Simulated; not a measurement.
Crystal: CdWO4.

```
CELL_PARAMETERS angstrom
5.04000 0.00000 0.00000
0.00000 5.87010 0.00000
-0.13096 0.00000 5.08241
ATOMIC_POSITIONS crystal
W 0.00000 0.82145 0.75000
W 0.00000 0.17855 0.25000
Cd 0.50000 0.30271 0.75000
Cd 0.50000 0.69729 0.25000
O 0.24200 0.62970 0.88390
O 0.75800 0.62970 0.61610
O 0.75800 0.37030 0.11610
O 0.24200 0.37030 0.38390
O 0.20180 0.90450 0.45040
O 0.79820 0.90450 0.04960
O 0.79820 0.09550 0.54960
O 0.20180 0.09550 0.95040
```

```yaml
Program: an electronic-structure code
Task: single point
Functional: PBE
Potentials_or_basis: built-in PAW
Cutoff: "420 eV (not typed: the program's choice for these potentials)"
k_mesh: 5 × 5 × 5
Occupations: fermi-dirac, width 0.05 eV
Spin: no spin polarisation
```

On this cell: pressure 6.0 GPa; largest force 0.522 eV/Å; band gap on the k mesh 3.10 eV, indirect (least direct gap 3.14 eV).

The same run follows on a disturbed copy (atoms moved at random, drawn with an rms of 0.05 Å):

```
W Cd O
1.0
     5.04000    0.00000    0.00000
     0.00000    5.87010    0.00000
    -0.13096    0.00000    5.08241
W Cd O
2 2 8
Direct
  0.99450 0.81549 0.74723
  0.00244 0.17260 0.25193
  0.49417 0.29790 0.74418
  0.50243 0.69461 0.24114
  0.23920 0.63406 0.88695
  0.76055 0.62511 0.61269
  0.75582 0.37061 0.12260
  0.24730 0.37231 0.38051
  0.20936 0.90497 0.44782
  0.79672 0.89576 0.04308
  0.80557 0.09716 0.55136
  0.19746 0.10188 0.94264
```

Question: What changes?

Answer: The energy moves by +11.3 meV/atom; pressure 6.1 GPa; largest force 1.901 eV/Å; band gap on the k mesh 3.10 eV, indirect (least direct gap 3.17 eV).

Forces in eV/Å, atoms in the order of the input:
```
W    0.944  1.633 -0.236
W    0.598  1.219 -0.708
Cd   0.268  0.198  0.164
Cd  -0.230 -0.257  0.318
O    0.655 -0.772  0.126
O   -0.951 -0.923 -0.597
O    0.201 -0.480 -0.160
O   -0.467 -0.327 -0.109
O   -0.307 -0.153  0.062
O   -0.007  0.546  0.488
O   -0.473 -0.320  0.314
O   -0.231 -0.364  0.339
```

Stress tensor (GPa, compression positive):
```
 6.28  0.44 -0.01
 0.44  5.71  0.00
-0.01  0.00  6.19
```

Caveats: odd divisions of the mesh miss points on the zone boundary, where band edges often lie, so the gap on the mesh can be too wide; spin-orbit coupling is left out, which moves the levels of the heavy elements.

A k mesh can miss the band edges.

Time and hardware: of two timed runs behind this (PBE single point; inputs of 12 atoms), the shorter took 11 s of wall time and the longer 27 s, on 4 threads of Arm Neoverse V1. Launch command: `dft run input.yaml --threads 4 --pin off --max-ram 11264MiB --backend cpu --events-out ev --progress --plain --runs-dir out`. The hosts were shared with other jobs. The program was a development build.
